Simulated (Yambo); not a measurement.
# CdS (Greenockite) (P6_3mc) in Yambo: further runs, part 2 of 2

Yambo 5.3.0.

## 3. Optical spectrum by the Bethe-Salpeter equation, PBE

Contents of bse5.in:

```
optics
bse
bss
rim_cut
em1s
RandQpts= 1000000
RandGvec= 50 RL
Chimod= "HARTREE"
% BndsRnXs
 1 | 51 |
%
NGsBlkXs= 3 Ry
% LongDrXs
 1 | 0 | 0 |
%
BSKmod= "SEX"
BSEmod= "retarded"
BSSmod= "h"
% BSEQptR
 1 | 1 |
%
% BSEBands
 24 | 29 |
%
BSENGexx= 20 Ry
BSENGBlk= 3 Ry
% BEnRange
 0 | 20 | eV
%
% BDmRange
 0.1 | 0.1 | eV
%
BEnSteps= 200
% BLongDir
 1 | 0 | 0 |
%
BSEprop= "abs"
BSHayTrs= -0.02
```

Contents of scf.in:

```
&CONTROL
  calculation = 'scf'
  prefix = 'pwscf'
  outdir = './tmp'
  pseudo_dir = './pseudo'
/
&SYSTEM
  ibrav = 0
  nat = 4
  ntyp = 2
  ecutwfc = 102
  nbnd = 36
  occupations = 'smearing'
  smearing = 'fd'
  degauss = 0.00367493
  force_symmorphic = .true.
/
&ELECTRONS
  conv_thr = 8d-10
  electron_maxstep = 120
  mixing_beta = 0.5
/
ATOMIC_SPECIES
Cd   112.4140 Cd.upf
S     32.0600 S.upf
CELL_PARAMETERS angstrom
   4.1500000000    0.0000000000    0.0000000000
  -2.0750000000    3.5940054257    0.0000000000
   0.0000000000    0.0000000000    6.7370000000
ATOMIC_POSITIONS crystal
Cd     0.6666666667    0.3333333333    0.5000000000
Cd     0.3333333333    0.6666666667    0.0000000000
S      0.6666666667    0.3333333333    0.8750000000
S      0.3333333333    0.6666666667    0.3750000000
K_POINTS automatic
6 6 4 0 0 0
```

Contents of nscf.in:

```
&CONTROL
  calculation = 'nscf'
  prefix = 'pwscf'
  outdir = './tmp'
  pseudo_dir = './pseudo'
/
&SYSTEM
  ibrav = 0
  nat = 4
  ntyp = 2
  ecutwfc = 102
  nbnd = 56
  occupations = 'fixed'
  force_symmorphic = .true.
/
&ELECTRONS
  conv_thr = 1d-08
  diago_full_acc = .true.
  diago_thr_init = 1d-06
/
ATOMIC_SPECIES
Cd   112.4140 Cd.upf
S     32.0600 S.upf
CELL_PARAMETERS angstrom
   4.1500000000    0.0000000000    0.0000000000
  -2.0750000000    3.5940054257    0.0000000000
   0.0000000000    0.0000000000    6.7370000000
ATOMIC_POSITIONS crystal
Cd     0.6666666667    0.3333333333    0.5000000000
Cd     0.3333333333    0.6666666667    0.0000000000
S      0.6666666667    0.3333333333    0.8750000000
S      0.3333333333    0.6666666667    0.3750000000
K_POINTS automatic
6 6 4 0 0 0
```

Potentials or basis: PseudoDojo 0.4.1 SR PBE standard.

Run with:

```console
OMP_NUM_THREADS=1 pw.x -in scf.in > scf.out
OMP_NUM_THREADS=1 pw.x -in nscf.in > nscf.out
cd tmp/pwscf.save; p2y; mv SAVE ../..; cd ../..
OMP_NUM_THREADS=1 yambo
mkdir -p bse5; ln -s $PWD/bse4/ndb.RIM bse5/
OMP_NUM_THREADS=1 yambo -F bse5.in -J bse5 -C bse5_out
```

Yambo's report:

```text
[... sections 02.01 to 02.04 as in the set-up run ...]

  [02.05] Energies & Occupations
  ==============================

  [X] === General ===
  [X] Electronic Temperature                        :  0.000000  0.000000 [eV K]
  [X] Bosonic    Temperature                        :  0.000000  0.000000 [eV K]
  [X] Finite Temperature mode                       : no
  [X] El. density                                   :  0.51750E+24 [cm-3]
  [X] Fermi Level                                   :  6.801628 [eV]

  [X] === Gaps and Widths ===
  [X] Conduction Band Min                           :  1.195572 [eV]
  [X] Valence Band Max                              :  0.000000 [eV]
  [X] Filled Bands                                  :  26
  [X] Empty Bands                                   :   27   56
  [X] Direct Gap                                    :  1.195572 [eV]
  [X] Direct Gap localized at k                     :  1
  [X] Indirect Gap                                  :  1.195572 [eV]
  [X] Indirect Gap between kpts                     :  1  1
  [X] Last valence band width                       :  1.587683 [eV]
  [X] 1st conduction band width                     :  3.571840 [eV]

 [03] Transferred momenta grid and indexing
 ==========================================

 [BZ sampling] Q-grid is User defined and/or read from the database

 IBZ Q-points                                      :  24
 BZ  Q-points                                      :  144

 K/Q-points units:
 rlu = crystal or reduced units; cc = cartesian coordinates; iku = interal k-units

 Q [ 1]         [rlu]:  0.000000  0.000000  0.000000
 Q [ 2]         [rlu]:  0.000000  0.000000  0.250000
 Q [ 3]         [rlu]:  0.000000  0.000000 -0.500000
 Q [ 4]         [rlu]: -0.34691E-18  0.16667       0.0000
 Q [ 5]         [rlu]: -0.34691E-18  0.16667      0.25000
 Q [ 6]         [rlu]: -0.34691E-18  0.16667     -0.50000
 Q [ 7]         [rlu]: -0.69381E-18  0.33333       0.0000
 Q [ 8]         [rlu]: -0.69381E-18  0.33333      0.25000
 Q [ 9]         [rlu]: -0.69381E-18  0.33333     -0.50000
 Q [10]         [rlu]:  0.10407E-17 -0.50000       0.0000
 Q [11]         [rlu]:  0.10407E-17 -0.50000      0.25000
 Q [12]         [rlu]:  0.10407E-17 -0.50000     -0.50000
 Q [13]         [rlu]:  0.166667  0.166667  0.000000
 Q [14]         [rlu]:  0.166667  0.166667  0.250000
 Q [15]         [rlu]:  0.166667  0.166667 -0.500000
 Q [16]         [rlu]:  0.166667  0.333333  0.000000
[... 146 lines left out ...]

   [07.01.02] Transition Groups build-up @q1
   =========================================

   [BSK] Transition groups (total):  24
   [BSK] Size (resonant):  1296
   [BSK]         (total):  1296
   [BSK] N. of matrices :  1

   [07.01.03] Loading Dipoles @q1
   ==============================

   [07.01.04] Independent Particles properties @q1
   ===============================================

   [07.01.05] BSE Kernel @q1 (Resonant CORRRELATION EXCHANGE)
   ==========================================================

   [BSE] Exchange components :  1063
   [BSE] Correlation components :    67   391

    [07.01.05.01] Screened interaction header I/O
    =============================================

    [07.01.05.02] Main kernel loop
    ==============================

    [WR./bse5//ndb.BS_Q1_CPU_0]-----------------------------------------------------
     Brillouin Zone Q/K grids (IBZ/BZ)                :   24  144   24  144
     RL vectors                                       :  13861 [WF]
     Coulomb cutoff potential                         : none
     Parallel CPUs
     Parallel Roles
     Fragmentation                                    : no
     BS kernel          wavefunctions                 : Perdew, Burke & Ernzerhof(X)+Perdew, Burke & Ernzerhof(C)
     Static diel. fun.  energies                      : Perdew, Burke & Ernzerhof(X)+Perdew, Burke & Ernzerhof(C)
     wavefunctions                                    : Perdew, Burke & Ernzerhof(X)+Perdew, Burke & Ernzerhof(C)
     [K] Identifier                                   :   4782
     [K] Dimension                                    :  1296
     [K] Bands                                        :  24  29
     [K] Exchange                                     : yes [res]
     [K] Correlation                                  : yes [res]
     [K] Kernel`s coupling                            : no
     [K] Exchange                                     : no [cpl]
     [K] Correlation                                  : no [cpl]
     [K] W interaction is bare                        : no
     [K] ALDA kernel in R-space                       : no
     [K] RL vectors                                   :  1063 [exchange]
     [K] RL vectors                                   :   67 [correlation]
     [K] E/h energy range                             : -1.000000 -1.000000 [eV]
     [K] Coupling range                               :  100.0000  100.0000 [o/o]
     [W] Interaction is diagonal                      : no
     [W] Matrix size                                  :   67
     [W] Bands                                        :    1   51
     [W] e/h energy range                             : -1.000000 -1.000000 [eV]
     [W] Poles                                        :  100.0000 [o/o]
     [W] RL vectors in the sum                        :  13861
     [W] [r,Vnl] included                             : yes
     [W] Field direction                              :  0.100000E-4   0.00000      0.00000
     [W] Coulomb Cutoff                               : none
     [W] Hxc Kernel                                   : HARTREE
     [RIM] RL components                              :   55 [col]
     [RIM] Random points                              :  1000000 [col]
     [SOC] Perturbative SOC                           : no
     [K] Kernel long-range exchange                   : BAR

    [07.01.05.03] Wave-Function Phases
    ==================================

    [BSE] WF phases found       :  78.18287 [o/o]

   [07.01.06] BSE solver(s) @q1
   ============================

   [07.01.07] Haydock Solver in the optics basis @q1 using the hermitian scheme
   ============================================================================

   Accuracy (requested)      : -0.020000 [o/o]
   Accuracy (reached)        :  0.017286 [o/o]
   Iterations                :   48
```

Wall time 24 min (1 thread of Arm Neoverse V2, shared host); peak memory 0.87 GiB.

What came out:

```yaml
Band_gap_on_the_k_mesh_mean-field_level: 1.20 eV, direct
```

Dielectric function (along the field direction of the input):
| energy (eV) | real part | imaginary part |
| --- | --- | --- |
| 0.30 | 6.13 | 0.13 |
| 1.31 | 4.04 | 0.72 |
| 2.31 | 2.86 | 3.66 |
| 3.32 | 4.44 | 3.51 |
| 4.42 | -0.39 | 6.02 |
| 5.43 | -1.95 | 2.04 |
| 6.43 | -1.71 | 2.81 |
| 7.54 | -1.01 | 0.17 |
| 8.54 | -0.17 | 0.05 |
| 9.55 | 0.17 | 0.03 |
| 10.65 | 0.38 | 0.02 |
| 11.66 | 0.51 | 0.01 |
| 12.66 | 0.60 | 0.01 |
| 13.77 | 0.67 | 0.01 |
| 14.77 | 0.72 | 0.00 |
| 15.78 | 0.76 | 0.00 |
| 16.88 | 0.79 | 0.00 |
| 17.89 | 0.81 | 0.00 |
| 18.89 | 0.83 | 0.00 |
| 20.00 | 0.85 | 0.00 |

Caveat: the transitions start from uncorrected Kohn-Sham levels, so peaks lie too low; exciton energies and binding change strongly with the k mesh and aren't converged on this one; spectra need much finer meshes, so this one isn't converged.

## 4. How close it comes

Step 2. A measured gap of CdS is 2.5809 eV (quoted in “Isotope dependence of band-gap energy”, 2008, arxiv:0807.2152); the calculated 1.20 eV misses it by -1.39 eV. So large a miss can be the level of theory's own, or it may mean another phase, state or a wrong row. Spin-orbit coupling on Cd is left out. The value is that of PBE on a finite k mesh, which can miss the band edges, without temperature or zero-point motion. Semilocal functionals fall short of measured gaps as a rule.

Step 3. A measured gap of CdS is 2.5809 eV (quoted in “Isotope dependence of band-gap energy”, 2008, arxiv:0807.2152); the calculated 1.20 eV misses it by -1.39 eV. So large a miss can be the level of theory's own, or it may mean another phase, state or a wrong row. Spin-orbit coupling on Cd is left out. The value is that of PBE on a finite k mesh, which can miss the band edges, without temperature or zero-point motion. Semilocal functionals fall short of measured gaps as a rule.
